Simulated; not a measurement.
# What a change of settings does to a run on AlCr₂

The cell is the one relaxed in the Materials Project (mp-1699), not relaxed further here; entries there can be hypothetical.

First run: DFT, PBEsol, all-electron LAPW, scalar-relativistic.

Command: `dft run input.yaml --threads 1 --pin off --max-ram 4096MiB --backend cpu --events-out ev --progress --plain --runs-dir out` The run took about 130 s on 1 thread of a shared machine.

```yaml
crystal:
  lattice:
    - [-1.465389668, 1.465389668, 4.3128422586]
    - [1.465389668, -1.465389668, 4.3128422586]
    - [1.465389668, 1.465389668, -4.3128422586]
  atoms:
    - { symbol: Al, position: [0.0, 0.0, 0.0] }
    - { symbol: Cr, position: [0.31549273, 0.31549273, 0.0] }
    - { symbol: Cr, position: [0.68450727, 0.68450727, 0.0] }
kpoints:
  mp_grid: { grid: [16, 16, 16] }
  band_path:
    path:
      - [0.0, 0.0, 0.0]
      - [0.0, 0.0, 0.5]
      - [0.25, 0.25, 0.25]
      - [0.0, 0.5, 0.0]
      - [0.0, 0.0, 0.0]
      - [0.5, 0.5, -0.5]
      - [0.2788615141, 0.7211384859, -0.2788615141]
      - [-0.2788615141, 0.2788615141, 0.2788615141]
      - [0.0, 0.0, 0.0]
    npoints: 14
scf:
  occupations: { method: fermi_dirac, width: 0.05 }
hamiltonian:
  xc: pbesol
  pseudopotentials: { kind: all_electron, lapw: { basis_error: 0.001 } }
output:
  forces: true
  stress: true
  eigenvalues: true
  populations: true
  dos: { projected: true, de: 0.2, e_range: [-14, 8] }
```

Result: converged; pressure -2.51 GPa; largest force 0.139 eV/Å; 10 SCF iterations.

Spin polarisation is left out, and whether a magnetic state lies lower isn't shown here.

The input is then changed:

```diff
@@ -23,5 +23,5 @@
     npoints: 14
 scf:
-  occupations: { method: fermi_dirac, width: 0.05 }
+  occupations: { method: fermi_dirac, width: 0.15 }
 hamiltonian:
   xc: pbesol
@@ -32,4 +32,3 @@
   eigenvalues: true
   populations: true
-  dos: { projected: true, de: 0.2, e_range: [-14, 8] }
```

Problem. What does the second run give?

Solution. It converged; energy at zero smearing -1.9 meV/atom from the first run; pressure -2.14 GPa; largest force 0.028 eV/Å; 10 SCF iterations.
